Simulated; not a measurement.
# InP: the effect of functional

The system is InP.

```xyz
4
Lattice="4.0830 0.0000 0.0000 -2.0415 3.5360 0.0000 0.0000 0.0000 6.7004" Properties=species:S:1:pos:R:3 pbc="T T T"
In    0.0000    2.3573    0.0013
In    2.0415    1.1787    3.3515
P     0.0000    2.3573    2.5113
P     2.0415    1.1787    5.8615
```

Measurements of this composition are mostly on another form, of space group No. 216.

The cell isn't the ideal one: volume scaled by 0.94.

Alike in all runs:

| Item | Value |
| --- | --- |
| Program | unnamed code |
| Task | single point |
| Potentials or basis | all-electron LAPW, scalar-relativistic |
| Basis error allowed | 0.002 eV/atom |
| k mesh | 7 × 7 × 4 |
| Occupations | fermi-dirac, width 0.05 eV |
| Spin | no spin polarisation |

```csv
functional,cutoff,gap on the mesh (eV),pressure (GPa),largest force (eV/Å)
LDA,233 eV (chosen from the basis error),0.77,1.6,0.01
PBEsol,233 eV (chosen from the basis error),?,?,?
r2SCAN,232 eV (chosen from the basis error),1.48,5.0,0.02
```

Q: What does the run with functional PBEsol give?

A: gap on the mesh 0.90 eV; pressure 3.6 GPa; largest force 0.01 eV/Å.

Caveats: spin-orbit coupling is left out, which moves the levels of the heavy elements; an odd mesh through Γ misses points on the zone boundary, where band edges often lie (some runs).

Wall-clock times with 4 atoms in the input: LDA single point, 20 s; PBEsol single point, 22 s; r2SCAN single point, 24 s. They ran on 2 threads of Arm Neoverse V1. Launch command: `dft run input.yaml --threads 2 --pin off --max-ram 6144MiB --backend cpu --events-out ev --progress --plain --runs-dir out`. This isn't a like-for-like benchmark. The hosts were shared, and the program was a development build.
